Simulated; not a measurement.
# Convergence test, Ta5As4

All numbers below come from an electronic-structure code, DFT PBE, scalar-relativistic, plane waves, PAW.

```
CELL_PARAMETERS angstrom
-4.89875 4.89875 1.71480
4.89875 -4.89875 1.71480
4.89875 4.89875 -1.71480
ATOMIC_POSITIONS crystal
Ta 0.00000 0.00000 0.00000
Ta 0.63180 0.30500 0.93680
Ta 0.69500 0.63180 0.32680
Ta 0.36820 0.69500 0.06320
Ta 0.30500 0.36820 0.67320
As 0.71600 0.05180 0.76780
As 0.94820 0.71600 0.66420
As 0.28400 0.94820 0.23220
As 0.05180 0.28400 0.33580
```

| Item | Value |
| --- | --- |
| plane-wave cutoff | 420 eV |
| Γ-centred k-mesh | 12×12×12 |
| spin treatment | unpolarised |

The atoms are held and the occupation rule is swept. Energies are extrapolated to zero smearing and count from the reference run, 12×12×12 Γ-centred mesh, Gaussian smearing 0.1 eV. The cell isn't necessarily relaxed at this level. Spin–orbit coupling is left out. Pressure is positive in compression.

| rule, width (eV) | ΔE (meV/atom) | ΔF, free energy (meV/atom) | P (GPa) | largest change of a force component (eV/Å) |
| --- | --- | --- | --- | --- |
| Gaussian 0.1 | 0.00 | 0.00 | 4.27 | 0.000 |
| Gaussian 0.3 | 0.28 | -6.82 | 4.32 | 0.009 |
| Gaussian 0.5 | 1.40 | -21.4 | 4.48 | 0.031 |
| Fermi–Dirac 0.02 | -0.05 | 0.56 | 4.27 | 0.003 |

Time and hardware: 4 timed runs behind this (PBE single point; inputs of 9 atoms) took 3 to 3.4 min of wall time each, on 2 threads of Intel Xeon at 2.5 GHz (Skylake/Cascade Lake). Launch command: `dft run input.yaml --threads 2 --pin off --max-ram 5120MiB --backend cpu --events-out ev --progress --plain --runs-dir out`. The hosts were shared, and the program was a development build.
